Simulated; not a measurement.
**Two-dimensional strain map in ZnPt**

Method: DFT PBEsol, scalar-relativistic, plane waves, PAW. The runs took a 420 eV cutoff, a Γ-centred 16×16×14 mesh and Gaussian smearing (0.15 eV). Spin–orbit coupling is left out, which can shift energies with elements as heavy as these. No spin polarisation. Energies are free energies at this smearing, counted from the undisturbed cell; pressure is positive in compression.

Zero of the scan (as given, not relaxed at this level; it stands at -5.9 GPa, and it needn't be the usual structure):

```yaml
crystal:
  lattice:
    - [2.86400, 0.00000, 0.00000]
    - [0.00000, 2.86400, 0.00000]
    - [0.00000, 0.00000, 3.51000]
  atoms:
    - { symbol: Zn, position: [0.50000, 0.50000, 0.50000] }
    - { symbol: Pt, position: [0.00000, 0.00000, 0.00000] }
```

The cell is strained by p along both x and y and by q along z, fractional coordinates fixed. Points are written (p, q).

Energy above the undisturbed cell in meV/atom (a dash: not computed):

| p \ q | -0.080 | -0.040 | 0.000 | 0.040 | 0.080 |
| --- | --- | --- | --- | --- | --- |
| -0.080 | 528.5 | 338.5 | 214.6 | 145.8 | 121.4 |
| -0.040 | 174.5 | 73.2 | 22.0 | 11.3 | 34.3 |
| 0.000 | 29.1 | -4.4 | 0.0 | 34.5 | 93.1 |
| 0.040 | 27.2 | 45.7 | 91.5 | 159.5 | 244.8 |
| 0.080 | 119.3 | 180.6 | 257.9 | 349.8 | 453.7 |

Pressure in GPa:

```csv
p \ q,-0.080,-0.040,0.000,0.040,0.080
-0.080,78.2,57.4,41.0,28.0,17.7
-0.040,38.0,23.6,12.2,3.4,-3.4
0.000,11.6,1.8,-5.9,-11.7,-16.1
0.040,-5.4,-12.0,-16.9,-20.6,-23.2
0.080,-15.9,-20.3,-23.4,-25.5,-26.9
```

Time and hardware: 25 of the runs behind this (PBEsol single point; inputs of 2 atoms) took 8 to 15 s of wall time each (median 9.1 s), on one thread of Arm Neoverse V1 or Arm Neoverse V2. Launch command: `dft run input.yaml --threads 1 --pin off --max-ram 2560MiB --backend cpu --events-out ev --progress --plain --runs-dir out`. The hosts were shared with other jobs. The program was a development build.
